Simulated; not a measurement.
Input file:

```yaml
crystal:
  lattice:
    - [0.0190344, 2.4748416, 2.3255001]
    - [2.3469831, 0.0190344, 2.3255001]
    - [2.3660175, 2.493876, 0.0]
  atoms:
    - { symbol: Hf, position: [0.4783549784, 0.4783549784, 0.5216450216] }
    - { symbol: B, position: [0.0216450216, 0.0216450216, -0.0216450216] }
basis:
  ecutwfc: 420
kpoints:
  mp_grid: { grid: [14, 14, 14] }
hamiltonian:
  xc: pbe
scf:
  occupations: { method: gaussian, width: 0.1 }
output:
  forces: true
  stress: true
  eigenvalues: true
```

Launched with
```bash
dft run input.yaml --threads 1 --pin off --max-ram 1331MiB --backend cpu --events-out ev --progress --plain --runs-dir out
```

Theory: DFT PBE, scalar-relativistic, plane waves, PAW.

Abridged output:

```
Pseudopotentials: kind: paw
Pseudopotential: Hf, paw, valence charge 26, recommended cutoff 420 eV (normal)
Pseudopotential: B, paw, valence charge 3, recommended cutoff 420 eV (normal)
Functional definition: PBE
Crystal: 2 atoms, lattice volume = 27.013 Å³
Basis set: ecut = 420 eV, 535 PW (Γ), exchange–correlation on 48×48×48 points (8 copies of the dense FFT grid, shifted against one another)
Bands: 19, of which v1, the nominal top of the filled ones, is band 15 counted from 1 (14 counted from 0)
Symmetry: 2 space group operations
Space group: C2 (ITA 5), of the structure as read, at distance tolerance 3.0e-5 Å
k-points: 744 of 2744 (time reversal used)
Initial density: superposition of atomic densities (neutral atoms: chi_scale 0, normalization atom), corrected by the library's trained network
Initial wavefunctions: pseudopotential atomic-orbital guess
Functional: x = pbe(κ = 0.804, μ = 0.21951497), c = pbe(β = 0.06672455)
SCF iter   1: F=—  HF=-15877.762262 eV  |F-HF|=—  |Δ(HF+E_count)|=         —  Δρ=2.49e-3  dr2=1.25e-3  ethr=1.77e-3  ⟨swp⟩=4.4  Hψ=56233  notcnv=0
SCF iter   2: F=—  HF=-15877.762259 eV  |F-HF|=—  |Δ(HF+E_count)|=   2.90e-6  Δρ=1.58e-3  dr2=5.58e-4  ethr=4.31e-6  ⟨swp⟩=2.0  Hψ=22881  notcnv=0
SCF iter   3: F=—  HF=-15877.762228 eV  |F-HF|=—  |Δ(HF+E_count)|=   3.08e-5  Δρ=2.70e-4  dr2=1.70e-5  ethr=1.92e-6  ⟨swp⟩=2.0  Hψ=16540  notcnv=0
SCF iter   4: F=—  HF=-15877.762226 eV  |F-HF|=—  |Δ(HF+E_count)|=   1.95e-6  Δρ=8.75e-5  dr2=1.62e-6  ethr=5.88e-8  ⟨swp⟩=2.4  Hψ=23133  notcnv=0
SCF iter   5: F=—  HF=-15877.762223 eV  |F-HF|=—  |Δ(HF+E_count)|=   2.71e-6  Δρ=6.48e-5  dr2=7.34e-7  ethr=5.60e-9  ⟨swp⟩=2.1  Hψ=24859  notcnv=0
SCF iter   6: F=-15877.762223 eV  HF=-15877.762223 eV  |F-HF|=1.36e-8  |Δ(HF+E_count)|=   2.41e-7  Δρ=1.26e-5  dr2=2.62e-8  ethr=3.45e-10  ⟨swp⟩=3.9  Hψ=63950  notcnv=0
SCF 1 converged in 6 iterations: F = -15877.762223 eV  dr2 = 2.62e-8
SCF converged after 6 iterations
Free energy (F): -15877.762223 eV
Harris-Foulkes:  -15877.762223 eV  (|F-HF|=1.36e-8)
Internal energy: -15877.756538 eV  (E = F + TS)
E sigma→0 (E₀):  -15877.759380 eV
Entropy (-TS):   -0.005686 eV (-2.843 meV/atom)
Fermi energy:    17.836849 eV
--- Per-component energies (eV) ---
  E_band       = 58.814099
  E_kinetic    = 473.555413
  E_local      = -5267.960813  (includes V_loc(G=0)·N_el)
  E_nonlocal   = -1230.480644
  E_hartree    = 2485.803842
  E_xc         = -333.122785
  E_vxc        = -305.634178  (∫ρ·V_xc dr)
  E_paw        = -7007.345992  (= ΣΔE_a)
  E_vpaw       = 1417.734764  (= ΣTr[D̂ρ^β])
  E_aug_tail   = -0.000004  (compensation charges beyond the density's cutoff)
  E_ewald      = -4998.205555
  E_smearing   = -0.005686  (= −TS)
--- Forces (eV/Å), atoms counted from 1 ---
  atom   1  Hf     0.00000000     0.00000000     2.61249608
  atom   2  B      0.00000000     0.00000000    -2.61250493
--- Stress (GPa, compression-positive) ---
       13.373400      -0.880291       0.000000
       -0.880291      -5.265714       0.000000
        0.000000       0.000000      28.647827
  P = ⅓ Tr σ = 12.2518 GPa (122.518 kbar)
--- Band table (eV; the first three rows and the last of 744) ---
  k-point 0: bands = ["-42.4776", "-11.0356", "-11.0184", "-10.9794", "7.5242", "7.5269", "7.5294", "7.5421", "7.5957", "7.6008", "7.6037", "8.5875", "18.9335", "19.4998", "20.1839", "20.3350", "21.3971", "22.0387", "22.3221"]
  k-point 1: bands = ["-42.4762", "-11.0532", "-11.0266", "-10.9861", "7.5250", "7.5289", "7.5312", "7.5434", "7.5940", "7.5991", "7.6027", "8.7179", "18.6920", "19.2557", "20.0213", "20.3133", "20.9205", "22.0582", "23.0468"]
  k-point 2: bands = ["-42.4722", "-11.1224", "-11.0365", "-10.9975", "7.5245", "7.5352", "7.5367", "7.5480", "7.5891", "7.5925", "7.6023", "9.0986", "17.9817", "18.7039", "19.2939", "20.5760", "20.8206", "22.2067", "24.3425"]
  k-point 743: bands = ["-42.4349", "-11.5269", "-11.2319", "-11.1853", "7.5459", "7.5498", "7.5514", "7.5763", "7.5792", "7.5800", "7.5920", "11.4400", "16.9099", "17.0336", "19.6467", "19.8827", "23.4388", "24.5187", "25.1764"]
```

The run converged.

Spin–orbit coupling is left out, which can shift energies with elements as heavy as these.

Cost: the PBE single point behind this (2 atoms in its input) took 28 s (wall time) on one thread (processor not recorded). The program was a development build.
